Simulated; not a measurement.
A crystal relaxed with r2SCAN+rVV10 has space group R-3c:H (No. 167) and a = 9.672 Å, c = 11.959 Å.

```json
{"atom": "C", "site": "6b", "x": "0.0000", "y": "0.0000", "z": "0.0000"}
{"atom": "C", "site": "18e", "x": "0.4137", "y": "0.0804", "z": "0.0833"}
{"atom": "Xx", "site": "12c", "x": "0.3333", "y": "0.6667", "z": "0.5696"}
{"atom": "Xx", "site": "36f", "x": "0.4774", "y": "0.0167", "z": "0.1216"}
```

The r2SCAN gap is indirect, 7.36 eV (S₀ to Γ), below the direct gap of 7.46 eV at Γ. HSE06 gives an indirect gap of 8.50 eV, from S₀ to Γ; the least direct gap is 8.60 eV at Γ. Meshes: r2SCAN 4×4×4, HSE06 2×2×2. r2SCAN's ε∞ is 2.0 along all three axes, to this precision.

Task: Which element is Xx?
A. Te
B. S
C. O
D. Se

Result: C. Xx is O: CO2 (R-3c) from a database structure. Around C lie 2 O at 1.16 Å; around O lie 1 C at 1.16 Å.

The values are computed, spin-unpolarised, and not measurements.

The meshes of the hybrids are coarse, so their gaps aren't converged to the digits shown.

For a response run the program warns that the ground state's bands aren't all converged, so ε∞ carries an extra error.

Cost: 7 timed runs behind this (inputs of 24 atoms) took 2.3 to 41 s of wall time each (median 21 s), on one NVIDIA H100 GPU, with 4 threads of AMD EPYC 7R13 (Zen 3). Among them: r2SCAN single point, 2.3 s; r2SCAN+rVV10 relaxation, 21 s; HSE06 single point, 25 s. Each time covers all that its run computed. The hosts were shared, and the program was a development build.
